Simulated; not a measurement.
## Convergence test, Ti3In

Theory: DFT PBE, scalar-relativistic, plane waves, PAW.

```
Ti In
1.0
    -2.04427    2.04427    4.36737
     2.04427   -2.04427    4.36737
     2.04427    2.04427   -4.36737
Ti In
3 1
Cartesian
  0.0000 2.0443 2.1837
  2.0443 0.0000 2.1837
  0.0000 0.0000 4.3674
  0.0000 0.0000 0.0000
```

| Item | Value |
| --- | --- |
| Γ-centred k-mesh | 14×14×14 |
| occupation rule | Gaussian smearing, 0.1 eV |
| spin treatment | unpolarised |
| valence charge of the PAW sets | Ti 12, In 13 |

The atoms stay fixed while the plane-wave cutoff is varied. ΔE is the energy extrapolated to zero smearing, less that of the reference run (600 eV). The cell isn't necessarily relaxed at this level. Pressure is positive in compression and holds a correction for the finite cutoff (Pulay stress).

**Question.** Tried: 200, 250, 300, 350, 420, 500, 600 eV. From which plane-wave cutoff on does the energy per atom stay within 100, 10 and 1 meV of the reference?

**Answer.** 350 for 100 meV, 350 for 10 meV, 500 for 1 meV. The reference itself isn't shown to be converged.

| cutoff (eV) | ΔE (meV/atom) | P (GPa) | plane waves at Γ |
| --- | --- | --- | --- |
| 200 | 6091 | 9.47 | 455 |
| 250 | 981 | -1.46 | 671 |
| 300 | 116 | -0.46 | 845 |
| 350 | 8.02 | -0.29 | 1049 |
| 420 | 1.33 | -0.31 | 1403 |
| 500 | 0.37 | -0.32 | 1895 |
| 600 | 0.00 | -0.32 | 2469 |

1 further run of this set didn't finish or converge.

Timing: 7 timed runs behind this (PBE single point; inputs of 4 atoms) needed 7.6 to 21 s of wall time each (median 13 s), on 2 threads (processor not recorded). The program was a development build.
